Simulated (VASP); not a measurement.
# TiTe (P6_3/mmc) in VASP: further runs

The runs below take TiTe through single point, with PBE.

All numbers are computed with VASP 6.6.1; they aren't measurements. Logs are shortened: lines on timing, memory, paths and dates and some standing lists are left out, and cuts for length are marked.

### 1 Starting point

Symmetry: P6_3/mmc, No. 194, hexagonal system. Conventional cell: a = 3.842 Å, b = 3.842 Å, c = 6.403 Å, α = 90.00°, β = 90.00°, γ = 120.00°. Ti (site symmetry -3m) is surrounded by 6 Te at 2.74 Å. Te (site symmetry -6m2) has 6 Ti at 2.74 Å as nearest neighbours.

### 2 Single point, PBE

File INCAR:

```
PREC = Accurate ; ENCUT = 520
EDIFF = 1E-7 ; ISMEAR = 1
SIGMA = 0.1 ; LREAL = False
LASPH = True ; NELM = 100
ALGO = Normal ; ISIF = 2
LWAVE = False ; LCHARG = True
GGA = PE ; LELF = True
LVHAR = True ; NBANDS = 26
```

File KPOINTS:

```
Automatic mesh
0
Gamma
  9 9 5
```

File POSCAR:

```
TiTe
1.0
    3.8420000000      0.0000000000      0.0000000000
   -1.9210000000      3.3272700000      0.0000000000
    0.0000000000      0.0000000000      6.4030000000
Ti Te
2 2
Direct
    0.0000000000      0.0000000000      0.0000000000
    0.0000000000      0.0000000000      0.5000000000
    0.3333333333      0.6666666667      0.2500000000
    0.6666666667      0.3333333333      0.7500000000
```

Potentials or basis: VASP PAW PBE potentials, release 64 (Ti_sv, Te).

Launch:

```sh
cat potpaw_PBE.64/Ti_sv/POTCAR potpaw_PBE.64/Te/POTCAR > POTCAR
mpirun -np 1 vasp_std > vasp.out
```

OUTCAR:

```text
PREC = Accurate
   ENCUT = 520
   EDIFF = 1E-7
   ISMEAR = 1
   LREAL = False
   LASPH = True
   NELM = 100
   ISIF = 2
   GGA = PE

 ion  position               nearest neighbor table
   1  0.000  0.000  0.000-   3 2.74   4 2.74   4 2.74   3 2.74   4 2.74   3 2.74
   2  0.000  0.000  0.500-   3 2.74   4 2.74   4 2.74   3 2.74   4 2.74   3 2.74
   3  0.333  0.667  0.250-   1 2.74   2 2.74   1 2.74   2 2.74   1 2.74   2 2.74
   4  0.667  0.333  0.750-   1 2.74   2 2.74   1 2.74   2 2.74   1 2.74   2 2.74

  LATTYP: Found a hexagonal cell.
 ALAT       =     3.8420000000
 C/A-ratio  =     1.6665799063

  Lattice vectors:

 A1 = (   3.8420000000,   0.0000000000,   0.0000000000)
 A2 = (  -1.9210000000,   3.3272700000,   0.0000000000)
 A3 = (   0.0000000000,   0.0000000000,   6.4030000000)

Analysis of symmetry for initial positions (statically):
=====================================================================
 Subroutine PRICEL returns:
 Original cell was already a primitive cell.

 Routine SETGRP: Setting up the symmetry group for a
 hexagonal supercell.

 Subroutine GETGRP returns: Found 24 space group operations
 (whereof 12 operations were pure point group operations)
 out of a pool of 24 trial point group operations.

The static configuration has the point symmetry D_3d.
 The point group associated with its full space group is D_6h.

Analysis of symmetry for dynamics (positions and initial velocities):
=====================================================================
 Subroutine PRICEL returns:
 Original cell was already a primitive cell.

 Routine SETGRP: Setting up the symmetry group for a
 hexagonal supercell.

 Subroutine GETGRP returns: Found 24 space group operations
 (whereof 12 operations were pure point group operations)
 out of a pool of 24 trial point group operations.

The dynamic configuration has the point symmetry D_3d.
 The point group associated with its full space group is D_6h.

 Subroutine INISYM returns: Found 24 space group operations
 (whereof 12 operations are pure point group operations),
 and found     1 'primitive' translations

----------------------------------------------------------------------------------------

                                     Primitive cell

  volume of cell :      81.8519

  direct lattice vectors                    reciprocal lattice vectors
[... 91 lines left out ...]
   EDIFF  = 0.1E-06   stopping-criterion for ELM
   LREAL  =      F    real-space projection
   EDIFFG = 0.1E-05   stopping-criterion for IOM
   NSW    =      0    number of steps for IOM
   IBRION =     -1    ionic relax: 0-MD 1-quasi-New 2-CG
   NFREE  =      0    steps in history (QN), initial steepest desc. (CG)
   ISIF   =      2    stress and relaxation
   ISYM   =      2    0-nonsym 1-usesym 2-fastsym
   POTIM  = 0.5000    time-step for ionic-motion
   TEBEG  =    0.0;   TEEND  =   0.0 temperature during run
   PSTRESS=    0.0 pullay stress
   NELECT =      36.0000    total number of electrons
   NUPDOWN=      -1.0000    fix difference up-down
   EMIN   =  10.00;   EMAX   =-10.00  energy-range for DOS
   EFERMI =   0.00;   METHOD = LEGACY
   ISMEAR =     1;   SIGMA  =   0.10  broadening in eV -4-tet -1-fermi 0-gaus
   EFERMI_NEDOS =   21; number of points for ismear=-14 and -15
   IALGO  =     38    algorithm
   IMIX   =      4    mixing-type and parameters
     AMIX     =   0.40;   BMIX     =  1.00
     AMIX_MAG =   1.60;   BMIX_MAG =  1.00
  volume/ion in A,a.u.               =      20.46       138.09
  Fermi-wavevector in a.u.,A,eV,Ry     =   1.244990  2.352691 21.089048  1.550001
  Thomas-Fermi vector in A             =   2.379233
   LORBIT       =      0    0 simple, 1 ext, 2 COOP (PROOUT), +10 PAW based schemes
   GGA     = PE    functional components
   LHFCALC =     F    Hartree Fock is set to
   AEXX    =    0.0000 exact exchange contribution
   IVDW    =     0    specifies the selected vdW correction
   LEPSILON=     F    determine dielectric tensor
   LRPA    =     F    only Hartree local field effects (RPA)
 non-spin polarized calculation
 Methfessel and Paxton  Order N= 1 SIGMA  =   0.10
  energy-cutoff  :      520.00
  volume of cell :       81.85
 maximum number of plane-waves:      2235
 NGX is ok and might be reduce to    30
   NGX = 15   NGY = 15   NGZ = 23

 number of electron      35.9999993 magnetization

 Free energy of the ion-electron system (eV)
  ---------------------------------------------------
  ext. energy  EPLUGINS =         0.00000000
  ---------------------------------------------------
  free energy    TOTEN  =       -24.02639095 eV

  energy without entropy =      -24.02661865  energy(sigma->0) =      -24.02646685

 E-fermi :  10.2398     XC(G=0): -11.0356

 val. band max:       10.2382810198   @ k =   0.2222   0.0000   0.2000
 cond. band min:      10.2400301439   @ k =   0.2222   0.1111   0.4000
 fundamental gap:      0.0017491241
 Fermi energy:        10.2398408124

 k-point     1 :       0.0000    0.0000    0.0000
  band No.  band energies     occupation
      1     -47.0694      2.00000
      2     -47.0553      2.00000
      3     -23.4215      2.00000
      4     -23.4215      2.00000
      5     -23.4036      2.00000
      6     -23.4036      2.00000
[... 685 lines left out ...]
     25      12.9495      0.00000
     26      12.9495      0.00000

 [... further k-points ...]

------------------------ aborting loop because EDIFF is reached ----------------------------------------

  FORCE on cell =-STRESS in cart. coord.  units (eV):
  Direction    XX          YY          ZZ          XY          YZ          ZX
  --------------------------------------------------------------------------------------
  -------------------------------------------------------------------------------------
  Total        3.0553906      3.0553913      5.9843730      0.0000000      0.0000000      0.0000000
  in kB       59.8065038     59.8065182    117.1386822      0.0000000      0.0000000      0.0000000
  external PRESSURE =      78.9172347 kB  Pullay stress =       0.0000000 kB

 VOLUME and BASIS-vectors are now :
 -----------------------------------------------------------------------------
  energy-cutoff  :      520.00
  volume of cell :       81.85
      direct lattice vectors                 reciprocal lattice vectors
     3.842000000  0.000000000  0.000000000     0.260281104  0.150273347  0.000000000
    -1.921000000  3.327270000  0.000000000     0.000000000  0.300546694  0.000000000
     0.000000000  0.000000000  6.403000000     0.000000000  0.000000000  0.156176792

 POSITION                                       TOTAL-FORCE (eV/Angst)
 -----------------------------------------------------------------------------------
      0.00000      0.00000      0.00000        -0.000000      0.000000     -0.000000
      0.00000      0.00000      3.20150        -0.000000      0.000000     -0.000000
     -0.00000      2.21818      1.60075         0.000000     -0.000000      0.000000
      1.92100      1.10909      4.80225        -0.000000     -0.000000      0.000000
 -----------------------------------------------------------------------------------
    total drift:                                0.000000      0.000000      0.000000

  FREE ENERGIE OF THE ION-ELECTRON SYSTEM (eV)
  ---------------------------------------------------
  free  energy   TOTEN  =       -24.0263909467 eV

  energy  without entropy=      -24.0266186479  energy(sigma->0) =      -24.02646685
```

Run time: 58 s. Hardware: 1 thread of Intel Xeon Platinum 8488C (Sapphire Rapids), shared host; peak memory 0.23 GiB.

Results:

- Free energy: -24.0264 eV
- Pressure: 7.9 GPa
- Band gap on the k mesh: none (metal or under the smearing width)

Stress tensor (GPa, compression positive):
```
 5.98  0.00  0.00
 0.00  5.98  0.00
 0.00  0.00 11.71
```

The run has no spin-orbit coupling, so splittings on Te are missing.

### 3 Single point, PBE

File INCAR:

```
SYSTEM = TiTe
PREC = Accurate
ENCUT = 520
EDIFF = 1E-6
ISMEAR = 1
SIGMA = 0.1
LREAL = .False.
LASPH = .True.
NELM = 100
ALGO = Normal
ISIF = 2
LWAVE = .False.
LCHARG = .False.
GGA = PE
NBANDS = 26
```

File KPOINTS:

```
Automatic mesh
0
Gamma
  9 9 5
  0 0 0
```

POSCAR is that of step 2.

Potentials or basis: VASP PAW PBE potentials, release 64 (Ti_sv, Te).

Launch:

```sh
cat potpaw_PBE.64/Ti_sv/POTCAR potpaw_PBE.64/Te/POTCAR > POTCAR
mpirun -np 1 vasp_std > vasp.out
```

Run time: 50 s. Hardware: 1 thread of Intel Xeon Platinum 8488C (Sapphire Rapids), shared host; peak memory 0.23 GiB.

The run converged. Its results:

| Property | Result |
| --- | --- |
| Free energy | -24.0264 eV |
| Pressure | 7.9 GPa |
| Band gap on the k mesh | none (metal or under the smearing width) |

Stress tensor (GPa, compression positive):
```
 6.00  0.00  0.00
 0.00  6.00  0.00
 0.00  0.00 11.73
```

Levels at points of the mesh, in eV from the Fermi level:
```
           k point  band 14  band 15  band 16  band 17  band 18  band 19  band 20  band 21  band 22  band 23
(0.00, 0.00, 0.00)    -1.67    -1.08    -0.87    -0.87    -0.57    -0.57    -0.43    -0.43     0.94     0.94
```
